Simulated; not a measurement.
# Rb2O (Fm-3m): how far a G0W0 gap depends on its settings, part 2 of 2

unnamed code, plane waves. The steps go on from the part before.

### Step 4. From HSE06, 40 empty bands, 60 eV, q_mesh [2, 2, 2]

input.yaml

```yaml
crystal:
  lattice:
    - [0.0, 3.3747205319, 3.3747205319]
    - [3.3747205319, 0.0, 3.3747205319]
    - [3.3747205319, 3.3747205319, 0.0]
  atoms:
    - { symbol: Rb, position: [0.25, 0.25, 0.25] }
    - { symbol: Rb, position: [0.75, 0.75, 0.75] }
    - { symbol: O, position: [0.0, 0.0, 0.0] }
kpoints:
  mp_grid: { grid: [2, 2, 2] }
hamiltonian:
  xc: hse06
scf:
  occupations: { method: fixed }
gw:
  n_empty_bands: 40
  ecut_chi: 60
  qp_bands: [v1, c1]
  qp_kpoints: band_edges
  screening: { model: contour_deformation }
  q_mesh: [2, 2, 2]
```

The run is started by

```bash
dft run input.yaml --threads 4 --pin off --max-ram 3686MiB --backend cpu --events-out ev --progress --plain --runs-dir out
```

The program printed:

```text
Warning: RAYON_NUM_THREADS=4 ignored (pool sized by the plan → 4); use --threads N
exact exchange: scf.exx.singularity resolves to wigner_seitz, which cuts the screened interaction at the faces of the exchange supercell's Wigner-Seitz cell, so that each pair interacts once, at the shortest of its separations (the periodic images that this leaves out come, for a point-like exchange hole, to about 0.023 eV on a filled level). The cut falls within the interaction's reach, and what an exchange supercell this small leaves in the energy, the band gaps and, where it is computed, the pressure is not bounded here. The exchange supercell (the smallest cell that an SCF of this deck is solved on times the 2×2×2 mesh of the exchange sum) has its nearest image at L = 9.55 Å, 1.98 times the interaction's range 1/ω = 4.81 Å. A denser mesh of the exchange sum (kpoints.mp_grid; where a k-mesh is refused, the cell repeated along its short axes), shrinks what is left. The k-mesh (kpoints.mp_grid) can leave an error of its own, as it does under a semilocal functional: two runs of this structure under PBE, one on that k-mesh and one on a denser one or on the cell repeated (per cell), show about how large it is in the energy; in a metal the hybrid's can be larger than they show. Converge the k-mesh under the hybrid itself. See scf.exx.q_mesh
Engine: dft, x86_64-unknown-linux-gnu
Pseudopotentials: kind: paw
Pseudopotential: Rb, paw, valence charge 9, recommended cutoff 420 eV (normal), Rb.paw
Pseudopotential: O, paw, valence charge 6, recommended cutoff 420 eV (normal), O.paw
Functional definition: HSE06
  parameter a = 0.25
  parameter omega = 0.11/bohr
  exchange = pbe_x - a*pbe_x_sr(omega) + a*exact_x_sr(omega)
  correlation = pbe_c
davidson cushion auto → on  (no smearing: the cushion is to keep the highest requested band from converging to the state above it; pin scf.eigensolver.cushion to override)
Crystal: 3 atoms, lattice volume = 76.868 Å³
Basis set: ecut = 420 eV, 1459 PW (Γ)
Bands: 16, of which v1, the nominal top of the filled ones, is band 12 counted from 1 (11 counted from 0)
Symmetry: 48 space group operations
Space group: Fm-3m (ITA 225), of the structure as read, at distance tolerance 4.3e-5 Å
k-points: 3 of 8
Non-local potential: Rb, projectors of the file, l = 0: 3, l = 1: 2, l = 2: 2
Non-local potential: O, projectors of the file, l = 0: 2, l = 1: 2, l = 2: 1
PAW form: soft (Blöchl's): semilocal exchange-correlation on the pseudo side does not see the compensation charge
PAW frozen core: Rb, regenerated for the run's functional, and the local potential with it (the file was generated under x = pbe(κ = 0.804, μ = 0.2195149727645171), c = pbe(β = 0.06672455060314922))
PAW frozen core: O, regenerated for the run's functional, and the local potential with it (the file was generated under x = pbe(κ = 0.804, μ = 0.2195149727645171), c = pbe(β = 0.06672455060314922))
PAW one-centre angular grid: Rb, 110 points (default); XC on 64 Gauss nodes
PAW one-centre angular grid: O, 110 points (default); XC on 96 Gauss nodes
Initial density: superposition of atomic densities (neutral atoms: chi_scale 0, normalization atom), corrected by the library's trained network
Initial wavefunctions: pseudopotential atomic-orbital guess
Functional: x = pbe(κ = 0.804, μ = 0.2195149727645171), c = pbe(β = 0.06672455060314922), warm-up for x = pbe(κ = 0.804, μ = 0.2195149727645171) + 0.25 (exact − pbe) at short range (hse, ω = 0.20786987370883472 Å⁻¹), c = pbe(β = 0.06672455060314922); HSE06 as pw.x's `hse` composes it (authors' and Libxc's form: `xc: wpbeh`)
SCF iter   1: F=—  HF=-7102.245846 eV  |F-HF|=—  |Δ(HF+E_count)|=         —  Δρ=2.27e-3  dr2=6.14e-3  ethr=1.77e-3  ⟨swp⟩=12.0  Hψ=249  notcnv=0
preconditioner: auto → none  [insulator: Δε(μ)=1.442 eV  Ē_g=12.949 eV  n_scr=14 (ndim 8)  ℏωp=18.9 eV  f_vac=0.089]
SCF iter   2: F=—  HF=-7102.247983 eV  |F-HF|=—  |Δ(HF+E_count)|=   2.14e-3  Δρ=3.31e-3  dr2=8.33e-3  ethr=2.56e-5  ⟨swp⟩=4.3  Hψ=160  notcnv=0
iter 3 solved again at ethr=2.28e-6 eV; its pass at ethr=2.56e-5 eV (dr2=5.48e-4 eV) is discarded
SCF iter   3: F=—  HF=-7102.246766 eV  |F-HF|=—  |Δ(HF+E_count)|=   1.22e-3  Δρ=7.69e-4  dr2=5.47e-4  ethr=2.28e-6  ⟨swp⟩=2.0  Hψ=236  notcnv=0
SCF iter   4: F=-7102.247010 eV  HF=-7102.246962 eV  |F-HF|=4.82e-5  |Δ(HF+E_count)|=   1.96e-4  Δρ=1.75e-4  dr2=3.32e-5  ethr=2.28e-6  ⟨swp⟩=4.0  Hψ=124  notcnv=0
SCF 1 stopped early in 4 iterations: F = -7102.247010 eV  dr2 = 3.32e-5
Initial density: handed on by an earlier stage of this run
Initial wavefunctions: those handed on with the density
Functional: x = pbe(κ = 0.804, μ = 0.2195149727645171) + 0.25 (exact − pbe) at short range (hse, ω = 0.20786987370883472 Å⁻¹), c = pbe(β = 0.06672455060314922); HSE06 as pw.x's `hse` composes it (authors' and Libxc's form: `xc: wpbeh`)
Exchange kernel: α = 0.2500, screened, ω = 0.2079 Å⁻¹, Wigner–Seitz truncation, v(0) = 830.4028 eV·Å³, q-mesh 2×2×2, nearest image of the exchange supercell L = 9.55 Å, pair-density grid 20×20×20, without the augmentation charges, whose exchange is taken in its separable form by FFT convolution over the k-point mesh (sized by the pseudopotential files, 27×27×27 at the most), smooth part of the exact exchange by density-matrix convolution
Frozen-core exchange: fock
SCF iter   1: F=—  HF=-7106.809529 eV  |F-HF|=—  |Δ(HF+E_count)|=         —  Δρ=6.42e-3  dr2=6.93e-2  ethr=1.38e-6  ⟨swp⟩=7.0  Hψ=257  notcnv=0
preconditioner: auto → none  [insulator: Δε(μ)=2.888 eV  Ē_g=14.853 eV  n_scr=14 (ndim 8)  ℏωp=18.9 eV  f_vac=0.089]
SCF iter   2: F=—  HF=-7106.802972 eV  |F-HF|=—  |Δ(HF+E_count)|=   6.56e-3  Δρ=9.17e-3  dr2=5.36e-2  ethr=1.38e-6  ⟨swp⟩=5.7  Hψ=208  notcnv=0
SCF iter   3: F=—  HF=-7106.792109 eV  |F-HF|=—  |Δ(HF+E_count)|=   1.09e-2  Δρ=1.67e-3  dr2=2.98e-3  ethr=1.38e-6  ⟨swp⟩=5.7  Hψ=176  notcnv=0
SCF iter   4: F=—  HF=-7106.797824 eV  |F-HF|=—  |Δ(HF+E_count)|=   5.72e-3  Δρ=7.33e-4  dr2=8.82e-4  ethr=1.38e-6  ⟨swp⟩=4.0  Hψ=164  notcnv=0
SCF iter   5: F=—  HF=-7106.797610 eV  |F-HF|=—  |Δ(HF+E_count)|=   2.14e-4  Δρ=7.52e-5  dr2=7.50e-6  ethr=1.38e-6  ⟨swp⟩=3.0  Hψ=126  notcnv=0
SCF iter   6: F=-7106.797660 eV  HF=-7106.797662 eV  |F-HF|=1.87e-6  |Δ(HF+E_count)|=   5.24e-5  Δρ=8.34e-5  dr2=3.24e-6  ethr=1.66e-8  ⟨swp⟩=4.3  Hψ=177  notcnv=0
SCF 2 stopped early in 6 iterations: F = -7106.797660 eV  dr2 = 3.24e-6
hybrid outer 1: dexx = +7.056e-3 eV, tail = 1.25e-5 eV
Exchange kernel: α = 0.2500, screened, ω = 0.2079 Å⁻¹, Wigner–Seitz truncation, v(0) = 830.4028 eV·Å³, q-mesh 2×2×2, nearest image of the exchange supercell L = 9.55 Å, pair-density grid 20×20×20, without the augmentation charges, whose exchange is taken in its separable form by FFT convolution over the k-point mesh (sized by the pseudopotential files, 27×27×27 at the most), smooth part of the exact exchange by density-matrix convolution
Frozen-core exchange: fock
SCF iter   1: F=—  HF=-7106.797641 eV  |F-HF|=—  |Δ(HF+E_count)|=         —  Δρ=5.16e-5  dr2=1.87e-6  ethr=2.60e-7  ⟨swp⟩=2.3  Hψ=109  notcnv=0
preconditioner: auto → none  [insulator: Δε(μ)=2.671 eV  Ē_g=14.795 eV  n_scr=14 (ndim 8)  ℏωp=18.9 eV  f_vac=0.102]
iter 2 solved again at ethr=6.85e-11 eV; its pass at ethr=7.39e-9 eV (dr2=1.64e-8 eV) is discarded
SCF iter   2: F=-7106.797641 eV  HF=-7106.797641 eV  |F-HF|=4.58e-9  |Δ(HF+E_count)|=   3.28e-7  Δρ=7.57e-6  dr2=3.01e-8  ethr=6.85e-11  ⟨swp⟩=3.3  Hψ=272  notcnv=0
SCF 3 converged in 2 iterations: F = -7106.797641 eV  dr2 = 3.01e-8
hybrid outer 2: dexx = +1.011e-7 eV, tail = 6.77e-8 eV, Δε = 1.85e-3 eV (about 2.11e-4 eV left of the loop's levels)
NSCF: frozen V_eff on 3 k-points
Exchange-term sweep: 0 of 3 (spin, k) points
Exchange-term sweep: 1 of 3 (spin, k) points
Exchange-term sweep: 2 of 3 (spin, k) points
Exchange-term sweep: 3 of 3 (spin, k) points
G₀W₀ screening: q 1/3
G₀W₀ screening: q 2/3
G₀W₀ screening: q 3/3
G₀W₀ self-energy: k 1/3
G₀W₀ self-energy: k 2/3
G₀W₀ self-energy: k 3/3
NSCF: frozen V_eff on 1 k-points
NSCF: frozen V_eff on 1 k-points
hybrid SCF converged: 2 outer / 8 inner (+4 warm-up), last move |dexx| = 1.01e-7 eV, tail = 6.77e-8 eV
Stability not checked: this state was not tested for a lower state beside it, because the functional holds exact exchange (a hybrid, or Hartree-Fock), whose exchange loop this test does not read (fock_operator; see scf.lower_state_search)
Free energy (F): -7106.797641 eV
Frozen-core exchange: fock
Harris-Foulkes:  -7106.797641 eV  (|F-HF|=4.58e-9)
Internal energy: -7106.797641 eV  (E = F + TS)
E sigma→0 (E₀):  -7106.797641 eV
Fermi energy:    5.097837 eV
--- Per-component energies (eV) ---
  E_band       = -160.874004
  E_kinetic    = 563.329292
  E_local      = -1372.785000  (includes V_loc(G=0)·N_el)
  E_nonlocal   = 391.931366
  E_hartree    = 388.532055
  E_xc         = -271.396347
  E_vxc        = -296.687510  (∫ρ·V_xc dr)
  E_exx        = -59.020313  (= α·E_x^exact, valence–valence)
  E_paw        = -5405.153353  (= ΣΔE_a)
  E_vpaw       = -105.689412  (= ΣTr[D̂ρ^β])
  E_aug_tail   = 0.002340  (compensation charges beyond the density's cutoff)
  E_ewald      = -1341.472817
  E_core_change = -0.764865  (= ΣΔE_core)
  E_smearing   = -0.000000  (= −TS)
  E_closure    = -0.000000  (closes the sum)
  Σ components = -7106.797641   (vs F -7106.797641, Δ=-9.09e-13)
--- Band table (eV) ---
  k-point 0: bands = ["-23.5273", "-22.9943", "-10.7246", "-6.7054", "-6.7054", "-6.7054", "-5.6666", "-5.6666", "-5.6666", "4.4194", "4.4194", "4.4194", "7.7704", "10.9234"]
  k-point 1: bands = ["-23.2558", "-23.2537", "-10.9101", "-6.3985", "-6.2808", "-6.2808", "-6.2450", "-6.2450", "-6.0255", "4.7845", "4.8101", "4.8101", "9.8005", "12.3672"]
  k-point 2: bands = ["-23.3346", "-23.1600", "-11.0029", "-7.0188", "-7.0188", "-6.8392", "-5.4795", "-5.4795", "-5.3289", "4.3224", "5.0978", "5.0978", "8.9951", "11.8917"]
  guard bands above this table: 2 of the run's 16 bands. The solve was not asked for them (output.publish_guard_bands: true or output.eigenvalues: true publishes all)
--- G₀W₀: contour deformation, 5 samples at zero and on the imaginary axis and 1 off it, 8 q-points, 40 empty bands' worth ---
  eigenvalues of the whole cell's RPA ε∞ on this k-mesh (on a slab, of 1 + 4πα/V) = 2.8800, 2.8800, 2.8800; static W/v taken at q = 0 is 0.347217
  bands read: the sum over 52 bands ends inside a degenerate multiplet in 1 slot, whose members it reads at an even weight; the widest, k=0: bands 51 to 53 (counted from 1) at 2/3 each
  gw.qp_kpoints: band_edges: 3 of 3 stored k-points solved, in 1 pass; an edge of the gap read off the rows below is read off those points alone
    ik  band        ε_KS         Σx   Σc(E_QP)       V_xc       Z   E_QP_lin       E_QP  E_QP is
     0    12      4.4194   -22.0669     4.1741   -17.9575  0.7410     4.4838     4.4840  root
     0    13      7.7704    -4.0932    -3.1006    -7.5842  0.8368     8.1635     8.1608  root
     1    12      4.8101   -23.2941     4.3108   -19.1258  0.7415     4.9521     4.9526  root
     1    13      9.8005    -4.5245    -2.9522    -7.9267  0.8095    10.2595    10.2505  root
     2    12      5.0978   -23.9902     4.3586   -19.8210  0.7427     5.2864     5.2872  root
     2    13      8.9951    -3.4627    -3.0223    -6.9592  0.8340     9.4738     9.4693  root
```

It took 4.2 s on 4 threads of AMD EPYC 9R45 (Zen 5), shared host; peak memory 0.44 GiB.

With 40 empty bands and 60 eV for the screening, the 2×2×2 mesh shows 2.67 eV for HSE06 and 2.87 eV for the quasiparticles (+0.20 eV). The renormalisation factors Z of the two edge bands lie between 0.74 and 0.84.

### Step 5. All runs side by side

The summary covers parts 1 to 2.

```
start  potentials   frequencies  empty bands  cutoff (eV)   mesh  Kohn-Sham gap (eV)  G0W0 gap (eV)
HSE06         PAW  pole at 5 eV           60           80  2×2×2                2.67           2.90
  PBE         PAW          full          150          100  2×2×2                1.44           2.15
HSE06         PAW          full           40           60  2×2×2                2.67           2.87
```

Gaps are those on each run's own mesh.

**Reading.** Over the runs in the table the G0W0 gap on the mesh spans 2.15 to 2.90 eV, and the shift from the starting levels +0.20 to +0.72 eV; where more than one setting differs between two runs, no single one explains their difference. The G0W0 figures hold for the stated bands, cutoff and mesh and aren't extrapolated.
